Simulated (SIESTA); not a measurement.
## BiO under changes of volume

One of the cells (22.063 Å³/atom); the others are scaled copies at fixed shape and fractional positions:

```
CELL_PARAMETERS angstrom
2.01314 1.16229 3.14301
-2.01314 1.16229 3.14301
0.00000 -2.32458 3.14301
ATOMIC_POSITIONS crystal
Bi 0.00727 0.00727 0.00727
O 0.26773 0.26773 0.26773
```

The cell comes from a database or a generator and needn't be the stable form of this composition.

```yaml
Program: SIESTA 5.4.2
Functional: PBE
Potentials_or_basis: PseudoDojo 0.4 standard (PBE files)
Basis: DZP (energy shift 0.003 Ry; two zetas on semicore shells)
Grid_cutoff: 800 Ry
Energy_shift: 0.003 Ry
k_mesh: 8 × 8 × 8
Occupations: fermi-dirac, width 0.05 eV
Spin: no spin polarisation
```

```tsv
volume (Å³/atom)	energy over the lowest point (meV/atom)	pressure (GPa)	largest force (eV/Å)
20.332	50.69	8.9	0.002
20.765	29.84	6.6	0.007
21.197	14.96	4.5	0.015
22.063	0.54	1.0	0.035
22.495	0.00	-0.5	0.042
22.928	?	?	?
```

What does the run at 22.928 Å³/atom give?

Energy over the lowest point 3.26 meV/atom; pressure -1.8 GPa; largest force 0.047 eV/Å.

Worked out: A Birch-Murnaghan fit of order 3 (a polynomial in V^(-2/3)) to the other rows has its minimum at 22.34 Å³/atom with B0 = V·E''(V) = 76 GPa and B' = 4.6 at fixed shape and positions, which overstates the stiffness. It gives 3.30 meV/atom at 22.928 Å³/atom, against the run's 3.26, and -dE/dV = -1.9 GPa, against -1.8.

Energies are extrapolated to zero smearing.

Caveats: the basis of atomic orbitals isn't converged, which shifts pressures, moduli and gaps; an odd number of electrons without spin polarisation forces a metal; a magnetic or distorted state may lie lower.

Run times: 6 timed runs behind this (PBE single point; inputs of 2 atoms) took 35 to 42 s of wall time each (median 38 s), on one thread of Arm Neoverse V1. Launch command of the longest: `siesta BiO.fdf > BiO.out 2>&1`. The hosts were shared, so the times are rough.
